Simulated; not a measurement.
# Structures of Cu3Sn: which is lowest?

Plane-wave DFT with scalar-relativistic PAW potentials, cutoff 500 eV, Γ-centred meshes chosen by cell and gap, Gaussian smearing with energies taken to zero width. Every cell was relaxed (cell and atoms) in a run of its own, within the symmetry of its start. Functional: r2SCAN.

Relaxed structures (starts from databases or built by putting these elements on another compound's sites):
A. P6_3/mmc, 8 atoms in the computed cell, a = 5.482 Å, c = 4.314 Å; sites (symmetry × multiplicity) Cu mm2 × 6, Sn -6m2 × 2; start: database
B. Fm-3m, 4 atoms in the computed cell, a = 6.081 Å; sites (symmetry × multiplicity) Cu -43m × 8 + m-3m × 4, Sn m-3m × 4; start: database
C. Pmmn, 8 atoms in the computed cell, a = 4.281 Å, b = 5.479 Å, c = 4.784 Å; sites (symmetry × multiplicity) Cu m.. × 4 + mm2 × 2, Sn mm2 × 2; start: database

Q: Rank them by energy. Could pressure change the order?

A:
| structure | group | E − E(lowest) (meV/atom) | V (Å³/atom) | gap on mesh (eV) |
| --- | --- | --- | --- | --- |
| A | P6_3/mmc | 0.0 | 14.03 | 0.00 |
| C | Pmmn | 4.5 | 14.03 | 0.00 |
| B | Fm-3m | 60 | 14.06 | 0.00 |

A and C are level within the 5 meV/atom that separate runs leave open. The two lowest differ in volume by under 3 %, too little for a first-order estimate of what pressure does to that pair (other pairs aren't weighed here). Other structures may lie lower than all of these, and vibrations aren't counted.

Cost: 3 timed runs behind this (r2SCAN cell relaxation; inputs of 4 to 8 atoms) took 85 s to 10 min of wall time each, on 1 to 4 threads of various Arm Neoverse and Intel Xeon processors. Launch command of the longest: `dft run input.yaml --threads 4 --pin off --max-ram 10240MiB --backend cpu --events-out ev --progress --plain --runs-dir out`. The hosts were shared, so the times are rough. The program was a development build.
